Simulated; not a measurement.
TlCrSe₂ (R3m); spiral at 0.6 of the way from Γ to T.

```xyz
4
Lattice="1.6602 0.9585 9.5372 -1.6602 0.9585 9.5372 0.0000 -1.9171 9.5372" Properties=species:S:1:pos:R:3 pbc="T T T"
Cr    0.0000    0.0000    0.1116
Tl    0.0000    0.0000   23.9574
Se    0.0000    0.0000   17.6589
Se    0.0000    0.0000   20.7027
```

The source of the geometry is a structure from the Materials Project; atoms and cell stay fixed.

Functional, mesh and filling: LDA, 10×10×10 k mesh, Fermi–Dirac smearing of 0.05 eV, spiral q = (-0.3000, -0.3000, -0.3000), mesh shifted by (0.5, 0.5, 0.5) steps. PAW means the program on its default frozen-core files. Site moments are integrated in spheres about the atoms. Start moments (μB): Cr1 -0.4.

The self-consistent cycle went as follows.

```tsv
iteration	Harris–Foulkes energy less the last (meV)	density residual (eV)	∫|m| (μB)
1	-5274.377	6.2e+01	0.4006
2	-3359.056	1.9e+01	0.3306
3	-2283.407	2.3e+01	0.3258
4	-400.062	2.0e+00	0.2460
5	-77.417	2.4e-01	0.3434
6	-34.885	6.4e-02	0.3945
7	-8.076	1.5e-01	0.3577
8	-3.229	1.0e-01	0.4291
9	0.571	2.8e-02	0.4113
10	0.870	3.2e-03	0.4398
11	0.535	6.0e-03	0.4549
12	0.420	3.4e-03	0.4635
13	0.362	4.1e-05	0.4639
14	0.254	1.0e-05	0.4669
15	-0.055	1.7e-03	0.4821
16	0.050	1.2e-05	0.4752
17	-0.003	5.3e-05	0.4867
18	-0.001	1.2e-05	0.4868
19	0.000	5.1e-06	0.4869
20	0.000	5.4e-08	0.4866
21	0.000	1.1e-08	0.4865
22	0.000	1.1e-08	0.4864
```

Site moments (μB): Cr1 -0.37, Tl2 0.00, Se3 0.03, Se4 0.02. Cell moment 0.32 μB in the turning frame.

The PAW files were made with PBE; the program remakes their cores once for the run's functional and then keeps them frozen. The runs typed with the search for lower states off end where their start leads. Spin–orbit coupling is left out although heavy atoms are present. These are results for the start and cell typed. The real compound can order otherwise, in a larger cell, or not at all, since semilocal functionals at zero temperature often overstate magnetism.

The run behind this (4 atoms in its input) took 2.6 min on 2 threads of AMD EPYC 7R43 (Zen 3), with a peak memory of 1.4 GiB. Command: `dft run input.yaml --threads 2 --pin off --max-ram 6144MiB --backend cpu --events-out ev --progress --plain --runs-dir out`. The host was shared, so the time is rough. The program was a development build.
